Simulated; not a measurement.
## Al: what changed settings do

The reference input for the program (plane-wave DFT with PAW):

```yaml
crystal:
  lattice:
    - [-1.59121869, 1.59121869, 1.59121869]
    - [1.59121869, -1.59121869, 1.59121869]
    - [1.59121869, 1.59121869, -1.59121869]
  atoms:
    - { symbol: Al, position: [0.0, 0.0, 0.0] }
basis:
  ecutwfc: 420
kpoints:
  mp_grid: { grid: [10, 10, 10] }
hamiltonian:
  xc: pbe
scf:
  occupations: { method: gaussian, width: 0.1 }
output:
  forces: true
  stress: true
  eigenvalues: true
```

Command:

```bash
dft run input.yaml --threads 1 --pin off --max-ram 1331MiB --backend cpu --events-out ev --progress --plain --runs-dir out
```

The run converges in 6 SCF iterations on 47 irreducible k-points: pressure 4.32 GPa, no gap.

The inputs are trials, many of them unsound on purpose. Their numbers show the effect of the settings and aren't properties of the material. Each trial's input is given as a difference from the reference's; energies are extrapolated to zero smearing where there is one, and pressure is positive in compression.

Trial 1 (volume scaled):

```diff
 crystal:
   lattice:
-    - [-1.59121869, 1.59121869, 1.59121869]
-    - [1.59121869, -1.59121869, 1.59121869]
-    - [1.59121869, 1.59121869, -1.59121869]
+    - [-1.7800787529, 1.7800787529, 1.7800787529]
+    - [1.7800787529, -1.7800787529, 1.7800787529]
+    - [1.7800787529, 1.7800787529, -1.7800787529]
 kpoints:
-  mp_grid: { grid: [10, 10, 10] }
+  mp_grid: { kspacing: 1.1 }
+  band_path: { path: [VBM, CBM], npoints: 5 }
 scf:
-  occupations: { method: gaussian, width: 0.1 }
+  occupations: { method: gaussian, width: 0.0084 }
+  mixing: { algorithm: broyden, beta: 0.85 }
+  max_iter: 79
+magnetization:
+  spin_polarized: true
+  initial_magnetization: 3.0
+  spin_locking: { lock_magnetization: hard }
```

The run converges in 5 SCF iterations on 4 irreducible k-points: energy 7.20 eV per atom above the reference, pressure 23.15 GPa, no gap, cell moment 3.00 μB. It warns that the state wasn't tested for a lower one; that the SCF threshold is loose for the stress.

Trial 2:

```diff
 crystal:
   atoms:
-    - { symbol: Al, position: [0.0, 0.0, 0.0] }
+    - { symbol: D, position: [0.0, 0.0, 0.0] }
 kpoints:
-  mp_grid: { grid: [10, 10, 10] }
+  mp_grid: { grid: [11, 4, 5] }
+  band_path: { path: [VBM, CBM], npoints: 5 }
 scf:
+  n_extra_bands: 0
+  max_iter: 93
```

The program refuses the input:

```text
Error: YAML parse error: error: line 7 column 17: `D` is not an element symbol (H … Og, case-exact)
```

Next try, with these keys changed back:

```diff
 crystal:
   atoms:
-    - { symbol: D, position: [0.0, 0.0, 0.0] }
+    - { symbol: Al, position: [0.0, 0.0, 0.0] }
```

The program refuses the input:

```text
Error: inconsistent input (scf.n_extra_bands, scf.occupations.method): n_bands = 2 leaves no empty band above the 2 bands per channel that the deck's 3 electrons occupy, and the occupations search for the Fermi level (a smearing at a finite width, or tetrahedra): a level found among occupied bands alone can fill a metal as an insulator …
```

Next try, with these keys changed back:

```diff
 scf:
-  n_extra_bands: 0
```

The run converges in 6 SCF iterations on 111 irreducible k-points: energy 62.1 meV per atom above the reference, pressure 3.02 GPa, no gap. It warns that the mesh lowers the symmetry.

Trial 3:

```diff
 basis:
-  ecutwfc: 420
+  ecutwfc: "38 Ry"
+  ecutrho_ratio: 4
 kpoints:
-  mp_grid: { grid: [10, 10, 10] }
+  mp_grid: { kspacing: 0.77 }
 hamiltonian:
+  pseudopotentials: { kind: paw, accuracy: perfect }
 scf:
+  n_extra_bands: 3
+  max_iter: 93
+magnetization:
+  spin_polarized: true
+  initial_magnetization: 2.0
+  spin_locking: { lock_magnetization: hard }
```

The program refuses the input:

```text
Error: YAML parse error: error: line 15 column 44: unknown variant `perfect`, expected one of standard, stringent, lanthanide_3plus
```

Next try, with these keys changed back:

```diff
 hamiltonian:
-  pseudopotentials: { kind: paw, accuracy: perfect }
```

The run converges in 6 SCF iterations on 8 irreducible k-points: energy 3.77 eV per atom above the reference, pressure 32.29 GPa, no gap, cell moment 2.00 μB. It warns that the SCF threshold is loose for the stress.

Trial 4 (volume scaled):

```diff
 crystal:
   lattice:
-    - [-1.59121869, 1.59121869, 1.59121869]
-    - [1.59121869, -1.59121869, 1.59121869]
-    - [1.59121869, 1.59121869, -1.59121869]
+    - [-1.5708024209, 1.5708024209, 1.5708024209]
+    - [1.5708024209, -1.5708024209, 1.5708024209]
+    - [1.5708024209, 1.5708024209, -1.5708024209]
 basis:
-  ecutwfc: 420
+  ecutwfc: "13 Ha"
 scf:
+  max_iter: 30
+  convergence: { dr2_threshold: "1e-8 eV" }
+relax:
+  adjacent_minimum: "off"
+  f_tol: 0.02
+  max_steps: 5
```

The relaxation ends after 1 step and 6 SCF iterations, 0.00 meV per atom in free energy under its start, at 15.50 Å³/atom: energy 28.6 meV per atom above the reference, pressure 8.11 GPa, no gap. It warns that the cutoff lies under the recommended one, 420 eV for these potentials; that the SCF threshold is loose for the stress.

Trial 5 (volume scaled):

```diff
 crystal:
   lattice:
-    - [-1.59121869, 1.59121869, 1.59121869]
-    - [1.59121869, -1.59121869, 1.59121869]
-    - [1.59121869, 1.59121869, -1.59121869]
+    - [-1.6325674115, 1.6325674115, 1.6325674115]
+    - [1.6325674115, -1.6325674115, 1.6325674115]
+    - [1.6325674115, 1.6325674115, -1.6325674115]
 hamiltonian:
+  dispersion: d3bjatm
 scf:
-  occupations: { method: gaussian, width: 0.1 }
+  occupations: { method: methfessel_paxton, width: 0.019 }
+  lower_state_search: "off"
+  n_extra_bands: 1
```

The run converges in 3 SCF iterations on 47 irreducible k-points: pressure -4.17 GPa, no gap.

Trial 6:

```diff
 kpoints:
-  mp_grid: { grid: [10, 10, 10] }
+  mp_grid: { grid: [4, 4, 4] }
 scf:
+  n_extra_bands: 20
```

The run converges in 6 SCF iterations on 8 irreducible k-points: energy 266 meV per atom above the reference, pressure 4.19 GPa, no gap.